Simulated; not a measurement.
# ZnAg: the change of energy less free atoms and pressure with volume scale

All results are calculated. Periodic Kohn-Sham DFT of a crystal at fixed atoms, scaled to volume_scale times the given cell; pressure positive in compression, energy less spherical unpolarised free atoms, largest_vzz the field gradient of largest size among the nuclei.

The cell before it is scaled or strained (space group Pm-3m, No. 221):
```
CELL_PARAMETERS angstrom
3.15600 0.00000 0.00000
0.00000 3.15600 0.00000
0.00000 0.00000 3.15600
ATOMIC_POSITIONS crystal
Zn 0.50000 0.50000 0.50000
Ag 0.00000 0.00000 0.00000
```

Settings of every row: method all-electron LAPW; functional PBE; relativity scalar; k mesh 12x12x12; filling fermi-dirac; smearing width 0.03 eV; basis error target 0.25 meV/atom; nucleus gaussian.

Atom start moment: 0 on all atoms.

| row | volume scale | V (Å³/atom) | energy less free atoms (eV/atom) | pressure (GPa) |
| --- | --- | --- | --- | --- |
| 1 | 0.9405 | 14.782 | -1.9198 | 10.349 |
| 2 | 0.97 | 15.246 | -1.9436 | 6.195 |
| 3 | 1 | 15.717 | -1.9565 | 2.686 |
| 4 | 1.03 | 16.189 | ? | ? |
| 5 | 1.06 | 16.66 | -1.9557 | -2.617 |

Question: what energy less free atoms and pressure should row 4 give?

Worked fit of energy less free atoms. Take u = (V_r/V)^(2/3) − 1 with V_r = 15.482 Å³ an atom, which is twice the finite (Eulerian) strain; such expansions in the strain, on which the Birch-Murnaghan equation of state is built, carry the rest volume and the bulk modulus. The shown rows have u = 0.03133, 0.01029, -0.00999, -0.04771. Least squares give energy less free atoms = −1.95132 + 0.6428 × u + 11.556 × u² eV/atom; a straight line predicts inner rows, each left out in turn, worse (root mean square 0.011 against 0.00023 eV/atom). The rows lie off it by 0.0000, -0.0001, 0.0001, 0.0000. Its lowest point lies at u = -0.0278, or V = 16.15 Å³ an atom, and the curvature there gives the bulk modulus at fixed shape and fractions, B = (4/9)(1 + u)² E″(u)/V = 96.3 GPa. The withheld row has u = -0.02933, so the fit gives −1.95132 + 0.6428 × (-0.02933) + 11.556 × (-0.02933)² = -1.9602 eV/atom.

The calculation gave -1.96 eV/atom. The fit lies 0.0002 eV/atom (0.5 % of the column's range) below it; its largest miss of a shown row is 0.0001 eV/atom.

Worked fit of pressure. Take u = (V_r/V)^(2/3) − 1 with V_r = 15.482 Å³ an atom, which is twice the finite (Eulerian) strain; such expansions in the strain, on which the Birch-Murnaghan equation of state is built, carry the rest volume and the bulk modulus. The shown rows have u = 0.03133, 0.01029, -0.00999, -0.04771. Least squares give pressure = 4.3565 + 173.346 × u + 570.09 × u² GPa; a straight line predicts inner rows, each left out in turn, worse (root mean square 0.56 against 0.011 GPa). The rows lie off it by 0.002, -0.006, 0.004, -0.001 (root mean square 0.0038 GPa). The pressure vanishes at u = -0.0276, or V = 16.15 Å³ an atom, and there the bulk modulus at fixed shape and fractions is B = −V dP/dV = (2/3)(1 + u) dP/du = 91.9 GPa. The withheld row has u = -0.02933, so the fit gives 4.3565 + 173.346 × (-0.02933) + 570.09 × (-0.02933)² = -0.237 GPa.

The calculation gave -0.219 GPa. The fit lies 0.018 GPa (8.2 % of the value, 0.14 % of the column's range) below it; its largest miss of a shown row is 0.006 GPa.

Run times: 5 timed runs behind this (inputs of 2 atoms) took 12 to 16 s of wall time each (median 14 s), on one thread (processor not recorded). The program was a development build.
